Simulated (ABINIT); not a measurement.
# Li2O (Fm-3m) in ABINIT: settings compared

Aim: see how the results for Li2O move with the level of theory and the settings. Levels: SCAN, revPBE, PW91, WC. Tasks: single point.

Program: ABINIT 10.8.3 (patched build). These are calculated values, not measurements. Logs are shortened: lines on timing, memory, paths and dates and some standing lists are left out, and cuts for length are marked. The log counts tension as positive stress, the text compression.

### 1 The crystal as given

It takes space group Fm-3m (No. 225, cubic). Conventional cell: a = 4.654 Å, b = 4.654 Å, c = 4.654 Å, α = 90.00°, β = 90.00°, γ = 90.00°. O (site symmetry m-3m) has 8 Li at 2.02 Å as nearest neighbours. Around Li (site symmetry -43m) lie 4 O at 2.02 Å.

The cell comes from a database or a generator and needn't be the stable form of this composition.

### 2 Single point, SCAN

Contents of run.abi:

```
pp_dirpath "./"
pseudos "O.GGA_PBE-JTH.xml, Li.GGA_PBE-JTH.xml"

acell 3*1.0
rprim
     0.0000000000     4.3971175137     4.3971175137
     4.3971175137     0.0000000000     4.3971175137
     4.3971175137     4.3971175137     0.0000000000
ntypat 2
znucl 8 3
natom 3
typat 1 2 2
xcart
     0.0000000000     0.0000000000     0.0000000000
     2.1985587568     2.1985587568     2.1985587568
     6.5956762705     6.5956762705     6.5956762705

ecut 28.0
pawecutdg 50.0

kptopt 1
ngkpt 10 10 10
nshiftk 1
shiftk 0.0 0.0 0.0

ixc -263267
usekden 1
pawxcdev 0

nband 10
occopt 3
tsmear 0.05 eV

nstep 100
tolvrs 1.0e-7

iomode 3
prtwf 0
prteig 0
prtebands 0
enunit 1
prtden 1
prtvha 1
prtvclmb 1
prtpot 1
```

Potentials or basis: JTH PAW PBE v2.0.

Started as:

```sh
$ abinit run.abi > log 2>&1
```

run.abo:

```text
.Version 10.8.3 of ABINIT
 Symmetries : space group Fm -3 m (#225); Bravais cF (face-center cubic)
================================================================================
 Values of the parameters that define the memory need of the present run
     intxc =       0    ionmov =       0      iscf =      17    lmnmax =       9
     lnmax =       5     mgfft =      30  mpssoang =       2    mqgrid =    3001
     natom =       3  nloc_mem =       2    nspden =       1   nspinor =       1
    nsppol =       1      nsym =      48    n1xccc =       1    ntypat =       2
    occopt =       3   xclevel =       2
       mpw =        1224          nfft =       27000          nkpt =          47
 PAW method is used; the additional fine FFT grid is defined by:
   mgfftf=        40    nfftf =     64000
================================================================================
================================================================================

--------------------------------------------------------------------------------
------------- Echo of variables that govern the present computation ------------
--------------------------------------------------------------------------------
 -outvars: echo values of preprocessed input variables --------
            acell      1.0000000000E+00  1.0000000000E+00  1.0000000000E+00 Bohr
              amu      1.59994000E+01  6.94100000E+00
             ecut      2.80000000E+01 Hartree
           enunit           1
              ixc     -263267
         kptrlatt       10    0    0      0   10    0      0    0   10
          kptrlen      6.21846322E+01
            natom           3
            nband          10
            ngfft          30      30      30
          ngfftdg          40      40      40
             nkpt          47
            nstep         100
             nsym          48
           ntypat           2
           occopt           3
        pawecutdg      5.00000000E+01 Hartree
         pawxcdev           0
        prtebands           0
           prteig           0
          prtkden           1
           prtpot           1
         prtvclmb           1
           prtvha           1
            prtwf           0
            rprim      0.0000000000E+00  4.3971175137E+00  4.3971175137E+00
                       4.3971175137E+00  0.0000000000E+00  4.3971175137E+00
                       4.3971175137E+00  4.3971175137E+00  0.0000000000E+00
          spgroup         225
           tolvrs      1.00000000E-07
           tsmear      1.83746611E-03 Hartree
            typat      1  2  2
          usekden           1
           useylm           1
           xangst      0.0000000000E+00  0.0000000000E+00  0.0000000000E+00
                       1.1634271902E+00  1.1634271902E+00  1.1634271902E+00
                       3.4902815705E+00  3.4902815705E+00  3.4902815705E+00
            xcart      0.0000000000E+00  0.0000000000E+00  0.0000000000E+00
                       2.1985587568E+00  2.1985587568E+00  2.1985587568E+00
                       6.5956762705E+00  6.5956762705E+00  6.5956762705E+00
             xred      0.0000000000E+00  0.0000000000E+00  0.0000000000E+00
                       2.5000000000E-01  2.5000000000E-01  2.5000000000E-01
                       7.5000000000E-01  7.5000000000E-01  7.5000000000E-01
            znucl        8.00000    3.00000

================================================================================

 chkinp: Checking input parameters for consistency.

================================================================================
== DATASET  1 ==================================================================

--- !DatasetInfo
iteration_state: {dtset: 1, }
dimensions: {natom: 3, nkpt: 47, mband: 10, nsppol: 1, nspinor: 1, nspden: 1, mpw: 1224, }
cutoff_energies: {ecut:  28.0, pawecutdg:  50.0, }
electrons: {nelect:   1.20000000E+01, charge:   0.00000000E+00, occopt:   3.00000000E+00, tsmear:   1.83746611E-03, }
meta: {optdriver: 0, ionmov: 0, optcell: 0, iscf: 17, paral_kgb: 0, }
...

 Real(R)+Recip(G) space primitive vectors, cartesian coordinates (Bohr,Bohr^-1):
 R(1)=  0.0000000  4.3971175  4.3971175  G(1)= -0.1137109  0.1137109  0.1137109
 R(2)=  4.3971175  0.0000000  4.3971175  G(2)=  0.1137109 -0.1137109  0.1137109
 R(3)=  4.3971175  4.3971175  0.0000000  G(3)=  0.1137109  0.1137109 -0.1137109
 Unit cell volume ucvol=  1.7003339E+02 bohr^3
 Angles (23,13,12)=  6.00000000E+01  6.00000000E+01  6.00000000E+01 degrees

 Coarse grid specifications (used for wave-functions):

 getcut: wavevector=  0.0000  0.0000  0.0000  ngfft=  30  30  30
         ecut(hartree)=     28.000   => boxcut(ratio)=   2.02757

 Fine grid specifications (used for densities):

 getcut: wavevector=  0.0000  0.0000  0.0000  ngfft=  40  40  40
         ecut(hartree)=     50.000   => boxcut(ratio)=   2.02082

--- Pseudopotential description ------------------------------------------------
- pspini: atom type   1  psp file is ./O.GGA_PBE-JTH.xml
 Pseudopotential format is: paw10
 basis_size (lnmax)=  4 (lmn_size=  8), orbitals=   0   0   1   1
 Spheres core radius: rc_sph= 1.41465230
 Shapefunction is SIN type: shapef(r)=[sin(pi*r/rshp)/(pi*r/rshp)]**2
 Radius for shape functions =  1.20231231
 Compensation charge density is not taken into account in XC energy/potential

- pspini: atom type   2  psp file is ./Li.GGA_PBE-JTH.xml
 Pseudopotential format is: paw10
 basis_size (lnmax)=  5 (lmn_size=  9), orbitals=   0   0   0   1   1
 Spheres core radius: rc_sph= 1.60264751
 Shapefunction is BESSEL type: shapef(r,l)=aa(1,l)*jl(q(1,l)*r)+aa(2,l)*jl(q(2,l)*r)
 Radius for shape functions =  1.30023672
 Compensation charge density is not taken into account in XC energy/potential

   1.92457742E+02                                ecore*ucvol(ha*bohr**3)
--------------------------------------------------------------------------------

================================================================================

--- !BeginCycle
iteration_state: {dtset: 1, }
solver: {iscf: 17, nstep: 100, nline: 4, wfoptalg: 10, }
tolerances: {tolvrs: 1.00E-07, }
...

     iter   Etot(hartree)      deltaE(h)  residm     nres2
 ETOT  1  -31.196988159277    -3.120E+01 1.649E+00 2.381E+01
 ETOT  2  -31.123570251836     7.342E-02 4.663E-02 9.450E+00
 ETOT  3  -31.124644199848    -1.074E-03 1.237E-02 1.224E+00
 ETOT  4  -31.126657499273    -2.013E-03 5.899E-03 6.912E-02
 ETOT  5  -31.126769004258    -1.115E-04 5.472E-04 2.318E-03
 ETOT  6  -31.126775318945    -6.315E-06 7.175E-04 9.171E-05
 ETOT  7  -31.126775383775    -6.483E-08 1.170E-03 6.031E-06
 ETOT  8  -31.126775380137     3.637E-09 5.721E-04 1.427E-07
 ETOT  9  -31.126775379565     5.729E-10 3.405E-04 9.529E-09

 At SCF step    9       nres2   =  9.53E-09 < tolvrs=  1.00E-07 =>converged.

Result for kinetic energy density :

--------------------------------------------------------------------------------
 Total kinetic energy density [Ha/Bohr^3]
)     Maximum=    2.7926E+00  at reduced coord.    0.0000    0.0000    0.0000
)     Minimum=    1.4507E-03  at reduced coord.    0.5000    0.5000    0.5000
   Integrated=    1.0896E+01
--------------------------------------------------------------------------------

 Cartesian components of stress tensor (hartree/bohr^3)
  sigma(1 1)=  1.60523007E-04  sigma(3 2)=  0.00000000E+00
  sigma(2 2)=  1.60523007E-04  sigma(3 1)=  0.00000000E+00
  sigma(3 3)=  1.60523007E-04  sigma(2 1)=  0.00000000E+00

--- !ResultsGS
iteration_state: {dtset: 1, }
comment   : Summary of ground state results
lattice_vectors:
- [  0.0000000,   4.3971175,   4.3971175, ]
- [  4.3971175,   0.0000000,   4.3971175, ]
- [  4.3971175,   4.3971175,   0.0000000, ]
lattice_lengths: [   6.21846,    6.21846,    6.21846, ]
lattice_angles: [ 60.000,  60.000,  60.000, ] # degrees, (23, 13, 12)
lattice_volume:   1.7003339E+02
convergence: {deltae:  5.729E-10, res2:  9.529E-09, residm:  3.405E-04, diffor: null, }
etotal    :  -3.11267754E+01
entropy   :   0.00000000E+00
fermie    :   4.10867530E-02
cartesian_stress_tensor: # hartree/bohr^3
- [  1.60523007E-04,   0.00000000E+00,   0.00000000E+00, ]
- [  0.00000000E+00,   1.60523007E-04,   0.00000000E+00, ]
- [  0.00000000E+00,   0.00000000E+00,   1.60523007E-04, ]
pressure_GPa:  -4.7227E+00
xred      :
- [  0.0000E+00,   0.0000E+00,   0.0000E+00,  O]
- [  2.5000E-01,   2.5000E-01,   2.5000E-01, Li]
- [  7.5000E-01,   7.5000E-01,   7.5000E-01, Li]
cartesian_forces: # hartree/bohr
- [ -4.39577418E-29,  -1.96584533E-29,   9.05903489E-29, ]
- [ -4.39577418E-29,   1.02814745E-28,  -1.54356047E-28, ]
- [  8.79154836E-29,  -8.31562916E-29,   6.37656985E-29, ]
force_length_stats: {min:   1.02593124E-28, max:   1.90601533E-28, mean:   1.43326588E-28, }
...

 Integrated electronic density in atomic spheres:
 ------------------------------------------------
 Atom  Sphere_radius  Integrated_density
    1        1.41465          4.54647271
    2        1.60265          2.12374277
    3        1.60265          2.12374277

================================================================================

 ----iterations are completed or convergence reached----

 Mean square residual over all n,k,spin=   85.819E-08; max=  34.048E-05
 reduced coordinates (array xred) for    3 atoms
       0.000000000000      0.000000000000      0.000000000000
       0.250000000000      0.250000000000      0.250000000000
       0.750000000000      0.750000000000      0.750000000000
 rms dE/dt=  4.9459E-28; max dE/dt=  1.0771E-27; dE/dt below (all hartree)
    1       0.000000000000      0.000000000000      0.000000000000
    2       0.000000000000      0.000000000000     -0.000000000000
    3       0.000000000000     -0.000000000000     -0.000000000000

 cartesian coordinates (angstrom) at end:
    1      0.00000000000000     0.00000000000000     0.00000000000000
    2      1.16342719016697     1.16342719016697     1.16342719016697
    3      3.49028157050090     3.49028157050090     3.49028157050090

 cartesian forces (hartree/bohr) at end:
    1     -0.00000000000000    -0.00000000000000     0.00000000000000
    2     -0.00000000000000     0.00000000000000    -0.00000000000000
    3      0.00000000000000    -0.00000000000000     0.00000000000000
 frms,max,avg= 8.5351859E-29 1.5435605E-28   0.000E+00  0.000E+00  0.000E+00 h/b

 cartesian forces (eV/Angstrom) at end:
    1     -0.00000000000000    -0.00000000000000     0.00000000000000
    2     -0.00000000000000     0.00000000000000    -0.00000000000000
    3      0.00000000000000    -0.00000000000000     0.00000000000000
 frms,max,avg= 4.3889691E-27 7.9373071E-27   0.000E+00  0.000E+00  0.000E+00 e/A
 length scales=  1.000000000000  1.000000000000  1.000000000000 bohr
              =  0.529177210544  0.529177210544  0.529177210544 angstroms
 Fermi (or HOMO) energy (eV) =   1.11803   Average Vxc (eV)=  -9.72654
 Eigenvalues (   eV  ) for nkpt=  47  k points:
 kpt#   1, nband= 10, wtk=  0.00100, kpt=  0.0000  0.0000  0.0000 (reduced coord)
 -44.44229  -44.14665  -16.67932   -0.22112   -0.22112   -0.22112    5.52778   12.62136
  12.62136   12.62136
 prteigrs : prtvol=0 or 1, do not print more k-points.

--- !EnergyTerms
iteration_state     : {dtset: 1, }
comment             : Components of total free energy in Hartree
kinetic             :  1.08958371542065E+01
hartree             :  7.15738441312226E+00
xc                  : -4.32325933616116E+00
Ewald energy        : -1.84744399461134E+01
psp_core            :  1.13188205383325E+00
local_psp           : -2.05513445560737E+01
PAW spherical_terms : -6.96283104501507E+00
internal            : -3.11267712622014E+01
'-kT*entropy'       : -2.34500159699877E-15
total_energy        : -3.11267712622014E+01
total_energy_eV     : -8.47002595406064E+02
...

--- !EnergyTermsDC
iteration_state     : {dtset: 1, }
comment             : '"Double-counting" decomposition of free energy'
band_energy         : -8.03138634527224E+00
Ewald energy        : -1.84744399461134E+01
psp_core            :  1.13188205383325E+00
xc_dc               : -5.62270666030445E+00
PAW spherical_terms : -1.30124481707728E-01
internal            : -3.11267753795646E+01
'-kT*entropy'       : -2.34500159699877E-15
total_energy_dc     : -3.11267753795646E+01
total_energy_dc_eV  : -8.47002707445225E+02
...

--- !EnergyTermsWithPAWCore
iteration_state     : {dtset: 1, }
comment             : 'Components of total free energy, including PAW core contributions'
Total energy        : -9.05285787966122E+01
Total energy DC     : -9.05285829139754E+01
Total energy (eV)   : -2.46340812393434E+03
Total energy DC (eV): -2.46340823597350E+03
...

 Cartesian components of stress tensor (hartree/bohr^3)
  sigma(1 1)=  1.60523007E-04  sigma(3 2)=  0.00000000E+00
  sigma(2 2)=  1.60523007E-04  sigma(3 1)=  0.00000000E+00
  sigma(3 3)=  1.60523007E-04  sigma(2 1)=  0.00000000E+00

-Cartesian components of stress tensor (GPa)         [Pressure= -4.7227E+00 GPa]
- sigma(1 1)=  4.72274992E+00  sigma(3 2)=  0.00000000E+00
- sigma(2 2)=  4.72274992E+00  sigma(3 1)=  0.00000000E+00
- sigma(3 3)=  4.72274992E+00  sigma(2 1)=  0.00000000E+00

== END DATASET(S) ==============================================================
================================================================================

 -outvars: echo values of variables after computation  --------
            acell      1.0000000000E+00  1.0000000000E+00  1.0000000000E+00 Bohr
           etotal     -3.1126775380E+01
            fcart     -4.3957741811E-29 -1.9658453307E-29  9.0590348903E-29
                      -4.3957741811E-29  1.0281474486E-28 -1.5435604744E-28
                       8.7915483623E-29 -8.3156291555E-29  6.3765698534E-29
            rprim      0.0000000000E+00  4.3971175137E+00  4.3971175137E+00
                       4.3971175137E+00  0.0000000000E+00  4.3971175137E+00
                       4.3971175137E+00  4.3971175137E+00  0.0000000000E+00
           strten      1.6052300700E-04  1.6052300700E-04  1.6052300700E-04
                       0.0000000000E+00  0.0000000000E+00  0.0000000000E+00
           xangst      0.0000000000E+00  0.0000000000E+00  0.0000000000E+00
                       1.1634271902E+00  1.1634271902E+00  1.1634271902E+00
                       3.4902815705E+00  3.4902815705E+00  3.4902815705E+00
             xred      0.0000000000E+00  0.0000000000E+00  0.0000000000E+00
                       2.5000000000E-01  2.5000000000E-01  2.5000000000E-01
                       7.5000000000E-01  7.5000000000E-01  7.5000000000E-01
 Calculation completed.
```

Wall time 50 s (1 thread of Arm Neoverse V2, shared host); peak memory 0.13 GiB.

Results:

| Quantity | Value |
| --- | --- |
| Free energy | -847.0027 eV |
| Pressure | -4.7 GPa |
| Band gap on the k mesh | 5.60 eV, indirect (least direct gap 5.75 eV) |
| Valence electrons inside the program's atomic spheres | O 4.55; Li 2.12 |

Caveat: totals of a meta-GGA on PAW files have another zero than those of a GGA; the PAW data sets were made with another functional, which shifts forces and pressure a little. SCAN opens gaps a little over a GGA but as a rule still falls short of measured ones.

### 3 Single point, revPBE

run.abi, as its differences from that of step 2:

```diff
@@ -19,2 +19,3 @@
 pawecutdg 50.0
+pawxcdev 0
 
@@ -25,5 +26,3 @@
 
-ixc -263267
-usekden 1
-pawxcdev 0
+ixc 14
 
@@ -34,3 +33,3 @@
 nstep 100
-tolvrs 1.0e-7
+tolvrs 1.0e-9
```

Potentials or basis: JTH PAW PBE v2.0.

Started as:

```sh
$ abinit run.abi > log 2>&1
```

It took 16 s on 1 thread of Arm Neoverse V2, shared host; peak memory 0.11 GiB.

The run converged. Its results:

| Item | Value |
| --- | --- |
| Free energy | -852.6092 eV |
| Pressure | 1.3 GPa |
| Band gap on the k mesh | 5.04 eV, indirect (least direct gap 5.15 eV) |
| Valence electrons inside the program's atomic spheres | O 4.53; Li 2.13 |

Levels at points of the mesh, in eV from the valence-band top:
```csv
k point,band 2,band 3,band 4,band 5,band 6,band 7,band 8,band 9,band 10
"(0.00, 0.00, 0.00)",-42.90,-15.49,0.00,0.00,0.00,5.15,11.95,11.95,11.95
"(0.50, 0.00, 0.00)",-43.03,-15.27,-2.70,-0.43,-0.43,9.15,9.68,12.09,12.09
"(0.50, 0.50, 0.00)",-42.98,-15.23,-1.58,-1.33,-1.33,5.04,13.48,13.48,14.55
```

Caveat: the PAW data sets were made with another functional, which shifts forces and pressure a little. A k mesh can miss the band edges.

### 4 Single point, PW91

run.abi, as its differences from that of step 3:

```diff
@@ -26,3 +26,3 @@
 
-ixc 14
+ixc -109134
```

Started as:

```sh
$ abinit run.abi > log 2>&1
```

Wall time 22 s (1 thread of Arm Neoverse V2, shared host); peak memory 0.11 GiB.

It converged, with:

| Item | Value |
| --- | --- |
| Free energy | -853.7715 eV |
| Pressure | -1.8 GPa |
| Band gap on the k mesh | 4.97 eV, indirect (least direct gap 5.11 eV) |
| Valence electrons inside the program's atomic spheres | O 4.53; Li 2.13 |

Levels at points of the mesh, in eV from the valence-band top:
| k point | band 2 | band 3 | band 4 | band 5 | band 6 | band 7 | band 8 | band 9 | band 10 |
| --- | --- | --- | --- | --- | --- | --- | --- | --- | --- |
| (0.00, 0.00, 0.00) | -42.82 | -15.39 | 0.00 | 0.00 | 0.00 | 5.11 | 11.80 | 11.80 | 11.80 |
| (0.50, 0.00, 0.00) | -42.96 | -15.17 | -2.72 | -0.44 | -0.44 | 9.09 | 9.58 | 11.96 | 11.96 |
| (0.50, 0.50, 0.00) | -42.91 | -15.12 | -1.59 | -1.35 | -1.35 | 4.97 | 13.34 | 13.34 | 14.43 |

Caveat: the PAW data sets were made with another functional, which shifts forces and pressure a little. As with any semilocal functional, this PW91 gap is likely too small.

(Continued in part 2 of 2.)
